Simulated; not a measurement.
CaF2 with Co replacing Ca: Gradients and hyperfine constants around a point defect

Defect: Co replacing Ca, neutral cell, 24 atoms; a supercell of CaF2 (fluorite type, Fm-3m) built from a refined structure from the COD, with all atoms left at the host's positions.

```cif
data_Ca7CoF16
_symmetry_space_group_name_H-M 'Fm-3m'
_symmetry_Int_Tables_number 225
_cell_length_a 10.9240
_cell_length_b 10.9240
_cell_length_c 10.9240
_cell_angle_alpha 90.000
_cell_angle_beta 90.000
_cell_angle_gamma 90.000
loop_
_atom_site_label
_atom_site_type_symbol
_atom_site_symmetry_multiplicity
_atom_site_Wyckoff_symbol
_atom_site_fract_x
_atom_site_fract_y
_atom_site_fract_z
Co Co 4 a 0.0000 0.0000 0.0000
Ca2 Ca 24 d 0.2500 0.2500 0.0000
Ca8 Ca 4 b 0.5000 0.5000 0.5000
F9 F 32 f 0.1250 0.1250 0.1250
F12 F 32 f 0.6250 0.3750 0.3750
```

One atom of each set is listed; the run and its k-mesh use a cell of 24 atoms with edges of 7.72, 7.72, 7.72 Å.

Level of theory: DFT, PBE, plane waves and PAW, scalar-relativistic, collinear spin, 420 eV cutoff, Γ-centred 3×3×3 k-points, Fermi–Dirac smearing 0.01 eV. Start moments as typed (μB): 3 on each Co, none on the rest.

V_zz is the principal component of the electric field gradient with the largest magnitude, η = (V_xx − V_yy)/V_zz and C_Q = eQV_zz/h.

Moments used: Q(59Co) = 420.0 mb; Q(43Ca) = -40.80 mb. A dash for C_Q marks nuclei without such a moment.

A_iso = (2μ₀/3) g_e μB g_N μN ρ_s(0)/(2S h), the Fermi-contact part, from the all-electron spin density at the nucleus; none is given for heavy atoms that carry spin.

Question: List the sites by distance from the defect with their parameters.

Answer: The cell carries 3 unpaired electrons (S = 3/2).

```tsv
site	atoms alike	distance (Å)	V_zz (10²¹ V/m²)	η	C_Q (MHz)	m (μB)	A_iso (MHz)
Co	1	0.00	0.00	–	0	2.68	-171.4 (59Co)
F9	8	2.37	3.75	0.00	–	0.03	33.2 (19F)
Ca2	6	3.86	0.14	0.49	-0.142	0.00	0.1 (43Ca)
F12	8	4.53	0.12	0.00	–	0.00	0.5 (19F)
Ca8	1	5.46	0.00	–	0	0.00	0.0 (43Ca)
```

In the pure host every site is cubic and has no gradient, so all of these come from the defect and its images.

The impurity has 8 F at 2.37 Å.

The defect repeats with the cell of 24 atoms, so it feels its images. Ca2, F12 and Ca8 lie about as near to a second image as to the first, so V_zz and η there (zeros too) aren't those beside a lone defect. The neighbours have not yet relaxed around the defect (largest force 0.63 eV/Å), and relaxing can change the values around it severalfold. Semilocal functionals spread defect spins too far and underestimate core polarisation. Measured constants also hold orbital terms, which on transition-metal ions can be as large as the contact part and opposite in sign.

The run took 38 s of wall time (38 s of CPU time) and 0.91 GiB at its peak, on 1 thread of AMD EPYC 7R13 Processor (Zen 3) (x86_64; 4 cores open to the job, memory cap 3.0 GiB, no GPU), a shared host with a load of 0.5 a core.
